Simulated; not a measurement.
# EuMg2Sb2: the effect of functional

Crystal: EuMg2Sb2.

```xyz
5
Lattice="4.6950 0.0000 0.0000 -2.3475 4.0660 0.0000 0.0000 0.0000 7.7240" Properties=species:S:1:pos:R:3 pbc="T T T"
Eu    0.0000    0.0000    0.0000
Sb    0.0000    2.7107    1.9534
Sb    2.3475    1.3553    5.7706
Mg    2.3475    1.3553    2.8517
Mg    0.0000    2.7107    4.8723
```

Alike in all runs:

```yaml
Program: an electronic-structure code
Task: band structure
Potentials_or_basis: all-electron LAPW, scalar-relativistic
Cutoff: 184 eV
Density_cutoff: 736 eV
Basis_error_allowed: 0.002 eV/atom
k_mesh: 7 × 7 × 4
Occupations: fermi-dirac, width 0.05 eV
Spin: collinear spin, ferromagnetic start
Starting_moments: "[7.0, 0.0, 0.0, 0.0, 0.0] μB"
```

Task: One run gave: pressure 0.1 GPa; largest force 0.03 eV/Å. Which functional did it use?
A. LDA
B. r2SCAN
C. PBEsol

Result: B.

| functional | pressure (GPa) | largest force (eV/Å) |
| --- | --- | --- |
| PBEsol | -1.3 | 0.19 |
| LDA | -2.8 | 0.15 |
| r2SCAN | 0.1 | 0.03 |

Caveats: an open f shell can end in a state above the lowest; a cell with one magnetic atom can't hold antiferromagnetic order, which such compounds often take.

Not every run made on this cell is shown here.

Wall-clock times with 5 atoms in the input: LDA band structure, 1.9 min; PBEsol band structure, 2.1 min; r2SCAN band structure, 2.9 min. They ran on 4 threads of Intel Xeon at 2.5 GHz (Skylake/Cascade Lake). Each time covers all that its run computed. The hosts were shared, and the program was a development build.
